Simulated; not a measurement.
## Band structure of YbO

```
Yb O
1.0
     0.00000    2.43000    2.43000
     2.43000    0.00000    2.43000
     2.43000    2.43000    0.00000
Yb O
1 1
Direct
  0.00000 0.00000 0.00000
  0.50000 0.50000 0.50000
```

Atoms are numbered in the order listed.

The geometry is COD entry 9008772, unchecked; take it as a test cell.

Semilocal functionals without a Hubbard term describe localised f shells poorly; where the shell is localised, the real material differs.

Spin–orbit coupling is left out, though it moves levels of the heavy atoms by tenths of an eV or more.

Method: DFT, PBE, all-electron LAPW, scalar-relativistic.

The runs use a Γ-centred 13×13×13 k mesh, Fermi–Dirac smearing of 0.05 eV, basis error target 0.25 meV/atom, no spin polarisation.

Points in fractions of the reciprocal vectors of this cell: Γ (0, 0, 0), X (0.5, 0, 0.5), U (0.625, 0.25, 0.625), K (0.375, 0.375, 0.75), L (0.5, 0.5, 0.5), W (0.5, 0.25, 0.75). The path joins them by straight lines in the order Γ–X–U–K–Γ–L–W–X; legs that retrace an earlier one aren't tabulated. Energies are in eV from the Fermi level.

Q: Metal or insulator at this level of theory?

A: No gap opens: metallic or semimetallic.

Q: Tabulate bands 22 to 27, counted from the lowest band of the run, along the path.

A: 
| k (1/Å) | point | band 22 | band 23 | band 24 | band 25 | band 26 | band 27 |
| --- | --- | --- | --- | --- | --- | --- | --- |
| 0.00 | Γ | -0.28 | -0.07 | -0.07 | -0.07 | 2.52 | 2.52 |
| 0.32 |  | -0.20 | -0.11 | -0.11 | 0.38 | 1.84 | 3.32 |
| 0.65 |  | -0.33 | -0.14 | -0.14 | 0.66 | 1.87 | 5.20 |
| 0.97 |  | -0.38 | -0.15 | -0.15 | -0.13 | 3.49 | 6.63 |
| 1.29 | X | -0.38 | -0.34 | -0.15 | -0.15 | 4.48 | 7.00 |
| 1.41 |  | -0.38 | -0.34 | -0.16 | -0.09 | 4.59 | 6.68 |
| 1.52 |  | -0.37 | -0.34 | -0.18 | 0.12 | 4.90 | 5.95 |
| 1.64 |  | -0.37 | -0.34 | -0.21 | 0.55 | 5.23 | 5.33 |
| 1.75 | U | -0.36 | -0.33 | -0.24 | 1.16 | 4.58 | 5.74 |
| 1.95 |  | -0.35 | -0.33 | -0.27 | 1.73 | 3.78 | 5.84 |
| 2.15 |  | -0.33 | -0.32 | -0.30 | 2.65 | 2.69 | 5.85 |
| 2.34 |  | -0.35 | -0.33 | -0.27 | 1.73 | 3.78 | 5.84 |
| 2.54 | K | -0.36 | -0.33 | -0.24 | 1.16 | 4.58 | 5.74 |
| 2.88 |  | -0.34 | -0.31 | -0.30 | 3.06 | 3.09 | 5.51 |
| 3.23 |  | -0.29 | -0.28 | -0.25 | 2.32 | 2.50 | 3.98 |
| 3.57 |  | -0.20 | -0.17 | -0.14 | 0.61 | 2.30 | 2.91 |
| 3.91 | Γ | -0.28 | -0.07 | -0.07 | -0.07 | 2.52 | 2.52 |
| 4.19 |  | -0.20 | -0.13 | -0.13 | 0.33 | 2.46 | 2.90 |
| 4.47 |  | -0.27 | -0.24 | -0.24 | 2.05 | 2.54 | 3.89 |
| 4.75 |  | -0.30 | -0.30 | -0.28 | 2.85 | 3.89 | 5.06 |
| 5.03 | L | -0.32 | -0.32 | -0.28 | 3.07 | 4.82 | 5.63 |
| 5.26 |  | -0.32 | -0.32 | -0.29 | 3.05 | 4.05 | 5.78 |
| 5.49 |  | -0.32 | -0.32 | -0.30 | 2.89 | 3.21 | 6.25 |
| 5.72 |  | -0.33 | -0.32 | -0.30 | 2.65 | 2.69 | 5.85 |
| 5.95 | W | -0.34 | -0.32 | -0.31 | 2.53 | 2.53 | 5.65 |
| 6.11 |  | -0.35 | -0.34 | -0.27 | 1.39 | 3.79 | 5.50 |
| 6.27 |  | -0.37 | -0.34 | -0.22 | 0.49 | 5.08 | 5.12 |
| 6.43 |  | -0.37 | -0.34 | -0.17 | -0.02 | 4.69 | 6.33 |
| 6.59 | X | -0.38 | -0.34 | -0.15 | -0.15 | 4.48 | 7.00 |

Time and hardware: the run behind this (2 atoms in its input) needed 47 s on one thread (processor not recorded). The program was a development build.
